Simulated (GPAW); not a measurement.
Runs of GPAW 26.7.0 on HgS. It takes space group F-43m (No. 216, cubic). Conventional cell: a = 5.852 Å, b = 5.852 Å, c = 5.852 Å, α = 90.00°, β = 90.00°, γ = 90.00°. Hg (site symmetry -43m) has 4 S at 2.53 Å as nearest neighbours. S (site symmetry -43m) is surrounded by 4 Hg at 2.53 Å. Measurements of this composition are mostly on another form, of space group No. 152.

| task | level | potentials or basis | spin | cell | k mesh | cutoff (eV) | smearing | maxiter | band path | band points | spin axis theta (degrees) | spin axis phi (degrees) | other keys | mesh quality | gap on the mesh (eV) | pressure (GPa) | V0 of scaled cells (Å³/atom) | B0 (GPa) |
| --- | --- | --- | --- | --- | --- | --- | --- | --- | --- | --- | --- | --- | --- | --- | --- | --- | --- | --- |
| band structure | vdW-DF-cx | GPAW PAW data sets (gpaw-data 1.2.1), pw | SOC, no magnetisation | as given | 6 × 6 × 6 | 600 | fermi-dirac 0.05 eV | 150 | GXWKGLUWLK,UX | 80 | 54.7 | 45 | - | not flagged | 0.12 | - | - | - |
| band structure | RPBE | the program's PAW data sets (release 1.2.1) made for this functional, pw | SOC, no magnetisation | as given | 6 × 6 × 6 | 600 | fermi-dirac 0.05 eV | 150 | GXWKGLUWLK,UX | 80 | 90 | 45 | - | not flagged | 0.13 | 7.1 | - | - |
| band structure | AM05 | PAW data sets generated in the run's folder for this functional, pw | SOC, no magnetisation | as given | 6 × 6 × 6 | 600 | fermi-dirac 0.05 eV | 150 | GXWKGLUWLK,UX | 60 | 90 | 0 | - | not flagged | 0.12 | 1.9 | - | - |
| equation of state | SOGGA | PAW data sets generated in the run's folder for this functional, pw | off | as given | 6 × 6 × 6 | 600 | fermi-dirac 0.05 eV | 150 | - | - | - | - | - | not flagged | - | - | 25.56 | 60 |
| single point | LDA | the program's PAW data sets (release 1.2.1) made for this functional, pw | off | volume scaled by 1.08 | 6 × 6 × 6 | 500 | fermi-dirac 0.01 eV | 150 | - | - | - | - | - | not flagged | none | -4.9 | - | - |
| band structure | LDA | the program's PAW data sets (release 1.2.1) made for this functional, newer versions, pw | off | as given | 6 × 6 × 6 | 600 | fermi-dirac 0.05 eV | 150 | GXWKGLUWLK,UX | 60 | - | - | - | not flagged | - | -0.8 | - | - |
| equation of state | revPBE+D4 | the program's PAW data sets (release 1.2.1) made for this functional, pw | off | as given | 6 × 6 × 6 | 600 | fermi-dirac 0.05 eV | 150 | - | - | - | - | - | not flagged | - | - | 26.08 | 55 |
| band structure | PBEsol | PAW data sets generated in the run's folder for this functional, pw | SOC, no magnetisation | volume scaled by 0.88 | 8 × 8 × 8 | 600 | fixed | 60 | GXWKGLUWLK,UX | 80 | 90 | 45 | several, not listed | not flagged | (a) | 12.9 | - | - |
| band structure | optPBE-vdW | GPAW PAW data sets (gpaw-data 1.2.1), pw | SOC, no magnetisation | as given | 6 × 6 × 6 | 600 | fermi-dirac 0.05 eV | 150 | GXWKGLUWLK,UX | 80 | 0 | 0 | - | not flagged | 0.12 | - | - | - |
| band structure | C09-vdW | GPAW PAW data sets (gpaw-data 1.2.1), pw | SOC, no magnetisation | as given | 6 × 6 × 6 | 600 | fermi-dirac 0.05 eV | 150 | GXWKGLUWLK,UX | 80 | 90 | 45 | - | not flagged | 0.12 | - | - | - |
| one-shot levels on a semilocal density | PBE+D4 | PAW data sets generated in the run's folder for this functional, pw | off | volume scaled by 1.08 | 4 × 4 × 4 | 600 | fermi-dirac 0.05 eV | 150 | - | - | - | - | - | coarse | none | (b) | - | - |

Q: Fill in the values left out.

A: (a) 0.16; (b) -1.7.

Caveats: some runs use coarse meshes; spin-orbit coupling was added after a scalar SCF, so levels and gaps hold it while energy, forces, pressure and moments don't (some runs); this program's spin-orbit splittings come out too wide for heavy elements (some runs); the PAW data sets were made with another functional, which shifts forces and pressure a little (some runs); the mesh misses the band edges, which the band path finds closer together (some runs); the cutoff is short for stress and forces, so pressures can be off by a GPa or more (some runs); spin-orbit coupling is left out, which moves the levels of the heavy elements (some runs); one-shot exact exchange on a metal's smeared states is rough (some runs).

A k mesh can miss the band edges, and rows without SOC leave out spin-orbit coupling on Hg.

A gap of «none» marks a metal or a gap under the smearing width.

Cost: 11 timed runs behind this (inputs of 2 atoms) took 8.3 s to 9.1 min of wall time each (median 41 s), on one thread of various Arm Neoverse and Intel Xeon processors. Among them: LDA single point, 8.3 s; AM05 band structure with spin-orbit coupling, 37 s; C09-vdW band structure with spin-orbit coupling, 39 s; vdW-DF-cx band structure with spin-orbit coupling, 41 s; revPBE+D4 equation of state, 60 s; PBEsol band structure, 99 s. The times give a sense of scale, and aren't a controlled comparison. The hosts were shared with other jobs, which can slow a run.
